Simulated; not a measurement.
Crystal: TaRu.

```
Ta Ru
1.0
     3.05300    0.00000    0.00000
     0.00000    3.05300    0.00000
     0.00000    0.00000    3.38900
Ta Ru
1 1
Cartesian
  1.5265 1.5265 1.6945
  0.0000 0.0000 0.0000
```

```yaml
Program: an electronic-structure code
Task: relaxation of cell and atoms
Functional: B3LYP
Potentials_or_basis: built-in PAW
Cutoff: "420 eV (not typed: the program's choice for these potentials)"
k_mesh: 5 × 5 × 4
Occupations: fermi-dirac, width 0.05 eV
Spin: no spin polarisation
```

At the start: volume 15.79 Å³/atom.

Task: How do energy, volume and symmetry change on relaxing?

Result: It ends after 5 steps and the volume is 16.17 Å³/atom (+2.4 %); space group P4/mmm (No. 123, to 0.05 Å).

Step by step:
```
step  energy change (eV)  largest force (eV/Å)  volume (Å³)
   1              0.0000                0.0000        31.59
   2             -0.0197                0.0000        32.38
   3             -0.0197                0.0000        32.40
   4             -0.0200                0.0000        32.35
   5             -0.0202                0.0000        32.35
```

Final structure:
```yaml
crystal:
  lattice:
    - [3.06219, 0.00000, 0.00000]
    - [0.00000, 3.06219, 0.00000]
    - [0.00000, 0.00000, 3.44977]
  atoms:
    - { symbol: Ta, position: [0.50000, 0.50000, 0.50000] }
    - { symbol: Ru, position: [0.00000, 0.00000, 0.00000] }
```

Caveat: the k mesh is coarse (spacing up to 0.46 Å⁻¹), so the values aren't converged, least of all with exact exchange; the plane-wave basis is chosen anew once the cell has moved, so the energies of steps on either side of that aren't comparable; the PAW data sets come from PBE, with cores solved anew for the run's functional, which leaves a small shift of forces and pressure.

Cost: the B3LYP cell relaxation behind this (2 atoms in its input) took 91 s on one NVIDIA H100 GPU, with 2 threads of AMD EPYC 7R13 (Zen 3). The host was shared with other jobs. The program was a development build.
